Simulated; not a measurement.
KFeN:

```
Fe K N
1.0
     1.54084    0.88960    5.51026
    -1.54084    0.88960    5.51026
     0.00000   -1.77921    5.51026
Fe K N
1 1 1
Direct
  0.53582 0.53582 0.53582
  0.02897 0.02897 0.02897
  0.22726 0.22726 0.22726
```

The cell comes from a database or a generator and needn't be the stable form of this composition.

Base run:

```yaml
Program: an electronic-structure code
Functional: PBE
Potentials_or_basis: built-in PAW
Cutoff: "420 eV (not typed: the program's choice for these potentials)"
k_mesh: 10 × 10 × 10
Occupations: fermi-dirac, width 0.05 eV
Spin: collinear spin, ferromagnetic start
Starting_moments: "[3.0, 0.0, 0.0] μB"
Hubbard_terms: Fe d U = 6 eV
```

Its results: band gap on the k mesh none (metal or under the smearing width); pressure 24.9 GPa; net moment 3.55 μB per cell; site moments Fe +2.92; K -0.00; N +0.05 μB; largest force 1.159 eV/Å.

**Question.** The run is repeated on the same cell with these changes: hubbard terms from Fe d U = 6 eV to Fe d U = 4 eV. What comes out?

**Answer.** Band gap on the k mesh none (metal or under the smearing width); pressure 17.6 GPa; net moment 3.04 μB per cell; site moments Fe +2.59; K -0.01; N +0.03 μB; largest force 1.006 eV/Å.

Caveats: the magnetic or orbital state may not be the lowest; a cell with one magnetic atom can't hold antiferromagnetic order, which such compounds often take; forces of over 1 eV/Å show positions far from the minimum, so gaps and moduli don't describe the material at rest.

Of two timed runs behind this (PBE+U band structure; inputs of 3 atoms), the shorter needed 21 s of wall time and the longer 3.2 min, on 2 threads of Intel Xeon Platinum 8375C (Ice Lake). Launch command: `dft run input.yaml --threads 2 --pin off --max-ram 5632MiB --backend cpu --events-out ev --progress --plain --runs-dir out`. The hosts were shared, so the times are rough. The program was a development build.
